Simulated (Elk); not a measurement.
# Mn: eigenvalues along the path

```
Mn
1.0
    -1.54050    1.54050    1.54050
     1.54050   -1.54050    1.54050
     1.54050    1.54050   -1.54050
Mn
1
Direct
  0.00000 0.00000 0.00000
```

The geometry is COD entry 9008591, unchecked; take it as a test cell. It was measured hot, at 1413 K.

Runs of this kind can end on a higher state of the open shell or of the magnetic order, so this needn't be the ground state of the method.

All numbers below come from DFT, PBE, all-electron APW+lo, Dirac cores, scalar-relativistic bands in Elk 11.2.3 with local patches.

The runs use a Γ-centred 15×15×15 k mesh, Fermi–Dirac smearing of 0.0544 eV, R·Kmax = 8 on the mean sphere radius, lmax = 10, spin-polarised from start moments Mn up, ending with a cell moment of 1.36 μB; no run of a second program bears this one out, and levels, gaps and moments can depend on Elk's basis and start.

Path points, in fractions of the reciprocal vectors: Γ (0.000, 0.000, 0.000), H (0.500, -0.500, 0.500), N (0.000, 0.000, 0.500), P (0.250, 0.250, 0.250). Levels in eV from the Fermi level, spin up; bands 5 to 13, counted from the lowest band of the run. The gap is zero.

```
# k(1/Å) point b5 b6 b7 b8 b9 b10 b11 b12 b13
0.000 Γ -6.97 -1.17 -1.17 -1.17 -0.16 -0.16 22.52 22.52 22.52
0.102 - -6.92 -1.17 -1.17 -1.16 -0.18 -0.15 22.10 22.45 22.45
0.204 - -6.79 -1.17 -1.17 -1.12 -0.23 -0.12 21.22 22.17 22.17
0.306 - -6.58 -1.17 -1.17 -1.06 -0.32 -0.09 20.26 21.60 21.60
0.408 - -6.28 -1.17 -1.17 -0.98 -0.45 -0.04 19.34 20.78 20.78
0.510 - -5.92 -1.15 -1.15 -0.89 -0.61 0.02 18.48 19.81 19.81
0.612 - -5.48 -1.13 -1.13 -0.80 -0.77 0.09 17.72 18.78 18.78
0.714 - -5.01 -1.09 -1.09 -1.02 -0.64 0.18 17.04 17.74 17.74
0.816 - -4.50 -1.25 -1.02 -1.02 -0.50 0.29 16.44 16.70 16.70
0.918 - -4.01 -1.49 -0.93 -0.93 -0.34 0.47 15.69 15.69 15.93
1.020 - -3.56 -1.73 -0.82 -0.82 -0.18 0.74 14.70 14.70 15.49
1.122 - -3.22 -1.98 -0.68 -0.68 -0.03 1.15 13.75 13.75 15.11
1.224 - -3.00 -2.22 -0.51 -0.51 0.13 1.72 12.84 12.84 14.80
1.326 - -2.91 -2.45 -0.32 -0.32 0.28 2.46 11.98 11.98 14.54
1.428 - -2.91 -2.65 -0.11 -0.11 0.41 3.33 11.19 11.19 14.32
1.530 - -2.97 -2.84 0.10 0.10 0.53 4.31 10.46 10.46 14.15
1.631 - -3.05 -2.99 0.32 0.32 0.64 5.36 9.83 9.83 14.02
1.733 - -3.14 -3.12 0.52 0.52 0.73 6.42 9.30 9.30 13.92
1.835 - -3.21 -3.21 0.69 0.69 0.79 7.44 8.90 8.90 13.85
1.937 - -3.26 -3.26 0.80 0.80 0.83 8.24 8.65 8.65 13.81
2.039 H -3.28 -3.28 0.84 0.84 0.84 8.57 8.57 8.57 13.80
2.142 - -3.26 -3.26 0.78 0.80 0.84 8.41 8.47 8.65 13.87
2.245 - -3.21 -3.21 0.63 0.68 0.85 7.98 8.21 8.91 14.05
2.348 - -3.13 -3.12 0.39 0.50 0.86 7.40 7.88 9.31 14.26
2.451 - -3.03 -2.99 0.10 0.27 0.88 6.74 7.55 9.83 14.45
2.554 - -2.92 -2.83 -0.22 0.02 0.90 6.05 7.25 10.44 14.62
2.657 - -2.84 -2.63 -0.55 -0.21 0.93 5.35 7.00 11.14 14.79
2.760 - -2.81 -2.39 -0.87 -0.38 0.95 4.66 6.81 11.89 14.97
2.863 - -2.85 -2.11 -1.16 -0.47 0.97 3.98 6.66 12.69 15.16
2.966 - -2.96 -1.80 -1.43 -0.46 1.00 3.32 6.56 13.54 15.36
3.069 - -3.11 -1.65 -1.46 -0.39 1.02 2.68 6.49 14.41 15.57
3.172 - -3.26 -1.83 -1.08 -0.29 1.04 2.07 6.44 15.30 15.79
3.275 - -3.38 -1.96 -0.67 -0.20 1.05 1.50 6.41 15.98 16.16
3.378 - -3.46 -2.04 -0.25 -0.14 0.99 1.06 6.39 16.11 16.90
3.481 N -3.49 -2.07 -0.12 0.01 0.70 1.06 6.39 16.16 17.24
3.584 - -3.50 -2.06 -0.13 0.00 0.53 1.03 6.65 16.22 17.32
3.687 - -3.54 -2.03 -0.22 -0.01 0.17 0.93 7.36 16.39 17.55
3.790 - -3.63 -1.98 -0.53 -0.05 -0.02 0.77 8.37 16.66 17.92
3.893 - -3.82 -1.91 -0.93 -0.14 -0.04 0.57 9.56 17.03 18.43
3.996 - -4.13 -1.83 -1.20 -0.20 -0.06 0.34 10.86 17.51 19.05
4.099 - -4.54 -1.73 -1.33 -0.25 -0.08 0.09 12.26 18.07 19.77
4.202 - -5.01 -1.63 -1.35 -0.29 -0.16 -0.10 13.71 18.70 20.58
4.305 - -5.47 -1.53 -1.31 -0.40 -0.31 -0.11 15.20 19.40 21.24
4.408 - -5.90 -1.43 -1.26 -0.62 -0.31 -0.13 16.72 20.14 21.48
4.511 - -6.27 -1.35 -1.21 -0.81 -0.29 -0.14 18.23 20.89 21.75
4.614 - -6.57 -1.27 -1.18 -0.96 -0.24 -0.15 19.69 21.58 22.02
4.717 - -6.79 -1.21 -1.17 -1.07 -0.20 -0.15 21.03 22.11 22.27
4.820 - -6.92 -1.18 -1.17 -1.14 -0.17 -0.15 22.08 22.43 22.45
4.923 Γ -6.97 -1.17 -1.17 -1.17 -0.16 -0.16 22.52 22.52 22.52
5.027 - -6.92 -1.17 -1.17 -1.14 -0.16 -0.16 22.19 22.19 22.57
5.131 - -6.79 -1.20 -1.20 -1.05 -0.17 -0.17 21.35 21.35 22.70
5.235 - -6.56 -1.25 -1.25 -0.92 -0.19 -0.19 20.25 20.25 22.92
5.339 - -6.26 -1.32 -1.32 -0.73 -0.21 -0.21 19.08 19.08 21.87
5.443 - -5.88 -1.41 -1.41 -0.49 -0.21 -0.21 17.90 17.90 20.36
5.547 - -5.43 -1.52 -1.52 -0.21 -0.20 -0.20 16.75 16.75 18.89
5.651 - -4.94 -1.64 -1.64 -0.18 -0.18 0.13 15.65 15.65 17.46
5.754 - -4.40 -1.76 -1.76 -0.16 -0.16 0.52 14.59 14.59 16.09
5.858 - -3.86 -1.87 -1.87 -0.12 -0.12 0.96 13.60 13.60 14.81
5.962 - -3.33 -1.97 -1.97 -0.09 -0.09 1.46 12.65 12.65 13.62
6.066 - -2.85 -2.04 -2.04 -0.06 -0.06 2.05 11.77 11.77 12.53
6.170 - -2.45 -2.10 -2.10 -0.03 -0.03 2.74 10.94 10.94 11.57
6.274 - -2.16 -2.13 -2.13 -0.01 -0.01 3.53 10.17 10.17 10.74
6.378 - -2.13 -2.13 -1.98 0.01 0.01 4.45 9.46 9.46 10.05
6.482 - -2.11 -2.11 -1.92 0.02 0.02 5.47 8.80 8.80 9.49
6.586 - -2.08 -2.08 -1.94 0.03 0.03 6.58 8.21 8.21 9.08
6.689 P -2.03 -2.03 -2.03 0.03 0.03 7.68 7.68 7.68 8.87
6.793 - -2.14 -1.97 -1.97 0.03 0.03 7.22 7.22 8.19 9.44
6.897 - -2.26 -1.92 -1.92 0.03 0.03 6.83 6.83 8.14 10.73
7.001 - -2.36 -1.89 -1.89 0.03 0.03 6.53 6.53 8.05 12.18
7.105 - -2.41 -1.88 -1.88 0.04 0.04 6.30 6.30 7.99 13.71
7.209 - -2.41 -1.90 -1.90 0.06 0.06 6.16 6.16 7.96 15.32
7.313 - -2.34 -1.96 -1.96 0.09 0.09 6.11 6.11 7.95 16.97
7.417 - -2.19 -2.06 -2.06 0.15 0.15 6.14 6.14 7.97 18.64
7.521 - -2.19 -2.19 -1.97 0.22 0.22 6.25 6.25 8.01 20.24
7.624 - -2.35 -2.35 -1.69 0.31 0.31 6.43 6.43 8.06 20.21
7.728 - -2.52 -2.52 -1.34 0.40 0.40 6.67 6.67 8.12 18.95
7.832 - -2.69 -2.69 -0.95 0.49 0.49 6.95 6.95 8.19 17.78
7.936 - -2.86 -2.86 -0.53 0.58 0.58 7.28 7.28 8.27 16.73
8.040 - -3.00 -3.00 -0.12 0.67 0.67 7.62 7.62 8.35 15.79
8.144 - -3.12 -3.12 0.26 0.74 0.74 7.96 7.96 8.43 14.99
8.248 - -3.21 -3.21 0.57 0.79 0.79 8.27 8.27 8.50 14.36
8.352 - -3.26 -3.26 0.77 0.83 0.83 8.49 8.49 8.55 13.94
8.456 H -3.28 -3.28 0.84 0.84 0.84 8.57 8.57 8.57 13.80
10.222 P -2.03 -2.03 -2.03 0.03 0.03 7.68 7.68 7.68 8.87
10.324 - -2.10 -2.07 -1.92 0.03 0.03 6.85 7.50 8.54 9.17
10.426 - -2.19 -2.15 -1.77 0.02 0.03 6.06 7.20 9.42 9.83
10.528 - -2.37 -2.17 -1.59 0.01 0.03 5.29 6.94 10.33 10.67
10.630 - -2.59 -2.17 -1.37 -0.01 0.02 4.55 6.74 11.27 11.63
10.732 - -2.82 -2.15 -1.10 -0.03 0.02 3.85 6.60 12.23 12.68
10.834 - -3.04 -2.13 -0.79 -0.06 0.01 3.19 6.50 13.20 13.79
10.935 - -3.22 -2.11 -0.44 -0.08 0.01 2.56 6.44 14.16 14.93
11.037 - -3.37 -2.09 -0.10 -0.05 0.00 1.97 6.41 15.08 16.01
11.139 - -3.46 -2.07 -0.11 0.01 0.37 1.43 6.39 15.84 16.88
11.241 N -3.49 -2.07 -0.12 0.01 0.70 1.06 6.39 16.16 17.24
```

Cost: the Elk run behind this needed 73 s of wall time on one thread of AMD EPYC 7R13 (Zen 3). Command: `OMP_NUM_THREADS=1 elk`. The host was shared, so the time is rough.
